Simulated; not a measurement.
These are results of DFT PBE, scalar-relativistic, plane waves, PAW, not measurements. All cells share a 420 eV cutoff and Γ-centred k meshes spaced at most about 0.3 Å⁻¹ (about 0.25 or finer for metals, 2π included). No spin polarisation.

Temperature and zero-point effects are left out.

Two forms of B3Ru2 were relaxed alike.

1.

```yaml
crystal:
  lattice:
    - [1.62224, 0.93660, 5.09025]
    - [-1.62224, 0.93660, 5.09025]
    - [0.00000, -1.87320, 5.09025]
  atoms:
    - { symbol: B, position: [0.00000, 0.00000, 0.00000] }
    - { symbol: B, position: [0.15377, 0.15377, 0.15377] }
    - { symbol: B, position: [0.84623, 0.84623, 0.84623] }
    - { symbol: Ru, position: [0.41150, 0.41150, 0.41150] }
    - { symbol: Ru, position: [0.58850, 0.58850, 0.58850] }
```

2.

```yaml
crystal:
  lattice:
    - [2.94926, 0.00000, 0.00000]
    - [-1.47463, 2.55413, 0.00000]
    - [0.00000, 0.00000, 6.36347]
  atoms:
    - { symbol: B, position: [0.00000, 0.00000, 0.00000] }
    - { symbol: B, position: [0.33333, 0.66667, 0.55504] }
    - { symbol: B, position: [0.66667, 0.33333, 0.44496] }
    - { symbol: Ru, position: [0.33333, 0.66667, 0.21780] }
    - { symbol: Ru, position: [0.66667, 0.33333, 0.78220] }
```

**Question.** Which form is favoured at zero pressure, and by what margin per atom?

**Answer.** Cell 2 is lower, by 103 meV/atom. Cell 1 has space group R-3m (No. 166), 9.3 Å³/atom and no gap on its mesh; cell 2 has space group P-3m1 (No. 164), 9.6 Å³/atom and no gap. Counting B atoms around Ru (those within 1.25 times the shortest such distance or 1.15 times the sum of covalent radii; a plus sign parts nearer from farther groups), cell 1 has Ru 6+3 and cell 2 has Ru 7. Cell 1 and cell 2 both hold B–B nets. The lower one is the more open, so pressure narrows the difference. In cell 1, B on a site of symmetry -3m has 6 Ru at 2.22 Å and 2 B at 2.35 Å; B on a site of symmetry 3m has 3 B at 1.91 Å, 3 Ru at 2.20 Å, 1 B at 2.35 Å and 3 Ru at 2.43 Å; Ru has 6 B at 2.20–2.22 Å, 3 B at 2.43 Å and 1 Ru at 2.70 Å. In cell 2, around B on a site of symmetry -3m lie 6 Ru at 2.20 Å; B on a site of symmetry 3m has 3 B at 1.84 Å and 4 Ru at 2.15–2.23 Å; around Ru lie 7 B at 2.15–2.23 Å. Both come from invented guesses. The lowest form computed isn't among them: it has space group P6_3/mmc (No. 194), 9.5 Å³/atom, is reached from a cell as deposited in COD and lies 219 meV/atom below the best shown.

Cells relaxed within their symmetry can be saddle points. Some types were kept out of the candidates beforehand, so the set may lack a known form.
